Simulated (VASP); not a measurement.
CsO2:

```
Cs O
1.0
    -2.23850    2.23850    3.67500
     2.23850   -2.23850    3.67500
     2.23850    2.23850   -3.67500
Cs O
1 2
Direct
  0.00000 0.00000 0.00000
  0.41890 0.41890 0.00000
  0.58110 0.58110 0.00000
```

| Quantity | Value |
| --- | --- |
| Program | VASP 6.6.1 |
| Task | relaxation of cell and atoms |
| Functional | PBEsol |
| Potentials or basis | VASP PAW PBE potentials, release 64 (Cs_sv, O) |
| Cutoff | 600 eV |
| k mesh | 6 × 6 × 6 |
| Occupations | gaussian, width 0.1 eV |
| Spin | no spin polarisation |

At the start: pressure 6.6 GPa; volume 24.55 Å³/atom.

Task: How do energy, volume and symmetry change on relaxing?

Result: Over 15 steps the energy falls by 228.4 meV/atom and the volume is 22.21 Å³/atom (-9.6 %); space group I4/mmm (No. 139, to 0.05 Å).

The path:
```csv
step,energy change (eV),largest force (eV/Å),pressure (GPa),volume (Å³)
1,0.0000,10.2040,6.63,73.66
2,4.1294,1.7581,-5.80,84.18
3,3.4440,3.1148,-6.94,82.18
4,2.3022,4.4675,-7.93,79.86
5,0.4204,5.1491,-7.54,76.79
6,-0.4000,3.3435,-5.18,75.23
7,-0.6157,1.0752,-2.85,74.45
8,-0.6352,0.2938,-1.59,74.12
9,-0.6355,0.1059,-1.72,74.16
10,-0.6355,0.1555,-1.70,74.15
11,-0.6585,0.2021,-1.27,71.90
12,-0.6824,0.3729,0.78,65.40
13,-0.6840,0.3408,0.28,66.74
14,-0.6555,1.4337,-1.31,66.03
15,-0.6853,0.0048,-0.04,66.62
```

Final structure:
```yaml
crystal:
  lattice:
    - [-2.15804, 2.15804, 3.57643]
    - [2.15804, -2.15804, 3.57643]
    - [2.15804, 2.15804, -3.57643]
  atoms:
    - { symbol: Cs, position: [0.00000, 0.00000, 0.00000] }
    - { symbol: O, position: [0.40646, 0.40646, 0.00000] }
    - { symbol: O, position: [0.59354, 0.59354, 0.00000] }
```

Caveat: the standard files for N, O and F lose accuracy on very short bonds; the PAW data sets were made with another functional, which shifts forces and pressure a little; an odd number of electrons without spin polarisation forces a metal; a magnetic or distorted state may lie lower.

The PBEsol cell relaxation behind this (3 atoms in its input) took 8.3 min on one MPI rank of AMD EPYC 7R43 (Zen 3). Command: `mpirun -np 1 vasp_std > vasp.out`. The host was shared, so the time is rough.
